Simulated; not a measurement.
**ScF3: the effect of functional**

Crystal: ScF3.

```
Sc F
1.0
     4.01245    0.00000    0.00000
     0.00000    4.01245    0.00000
     0.00000    0.00000    4.01245
Sc F
1 3
Cartesian
  0.0000 0.0000 0.0000
  0.0000 0.0000 2.0062
  0.0000 2.0062 0.0000
  2.0062 0.0000 0.0000
```

Alike in all runs:

- Program: an electronic-structure code
- Task: equation of state
- Potentials or basis: all-electron LAPW, scalar-relativistic
- Basis error allowed: 0.002 eV/atom
- k mesh: 7 × 7 × 7
- Occupations: fermi-dirac, width 0.05 eV
- Spin: no spin polarisation

Question: One run gave: V0 of scaled cells 15.68 Å³/atom; B0 107 GPa. Which functional did it use?
A. PBEsol
B. LDA
C. r2SCAN

Answer: B.

```tsv
functional	V0 of scaled cells (Å³/atom)	B0 (GPa)
LDA	15.68	107
PBEsol	16.25	96
r2SCAN	16.35	99
```

Not every run made on this cell is shown here.

Cost: 3 timed runs behind this (inputs of 4 atoms) needed 58 to 78 s of wall time each, on 2 threads of Arm Neoverse V1. The hosts were shared with other jobs. The program was a development build.
